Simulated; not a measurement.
**Si2NiP3 under changes of volume**

One of the cells (17.089 Å³/atom); the others are scaled copies at fixed shape and fractional positions:

```
Ni P Si
1.0
    -1.75380    5.53540    2.64048
     1.75380   -5.53540    2.64048
     1.75380    5.53540   -2.64048
Ni P Si
1 3 2
Direct
  0.75230 0.25230 0.50000
  0.67365 0.01149 0.66216
  0.34933 0.01149 0.33784
  0.99528 0.99528 0.00000
  0.40781 0.24302 0.16479
  0.07823 0.24302 0.83521
```

The cell comes from a database or a generator and needn't be the stable form of this composition.

```yaml
Program: an electronic-structure code
Functional: PBE
Potentials_or_basis: built-in PAW
Cutoff: "420 eV (not typed: the program's choice for these potentials)"
k_mesh: 9 × 9 × 9
Occupations: fermi-dirac, width 0.05 eV
Spin: collinear spin, ferromagnetic start
Starting_moments: "[1.0, 0.0, 0.0, 0.0, 0.0, 0.0] μB"
```

```csv
volume (Å³/atom),energy over the lowest point (meV/atom),pressure (GPa),largest force (eV/Å)
16.064,45.47,11.0,0.175
16.406,25.35,7.9,0.143
16.747,?,?,?
17.089,3.23,2.7,0.088
17.431,0.00,0.4,0.072
17.773,1.26,-1.6,0.087
18.115,6.55,-3.3,0.103
```

**Question.** What does the run at 16.747 Å³/atom give?

**Answer.** Energy over the lowest point 11.49 meV/atom; pressure 5.1 GPa; largest force 0.114 eV/Å.

Worked out: A Birch-Murnaghan fit of order 3 (a polynomial in V^(-2/3)) to the other rows has its minimum at 17.50 Å³/atom with B0 = V·E''(V) = 105 GPa and B' = 4.6 at fixed shape and positions, which overstates the stiffness. It gives 11.51 meV/atom at 16.747 Å³/atom, against the run's 11.49, and -dE/dV = 5.1 GPa, against 5.1.

Energies are extrapolated to zero smearing.

Caveats: the starting moments weren't kept.

Timing: 7 timed runs behind this (PBE single point; inputs of 6 atoms) took 41 to 62 s of wall time each (median 47 s), on 2 threads of Arm Neoverse V2. Launch command: `dft run input.yaml --threads 2 --pin off --max-ram 5120MiB --backend cpu --events-out ev --progress --plain --runs-dir out`. The hosts were shared with other jobs. The program was a development build.
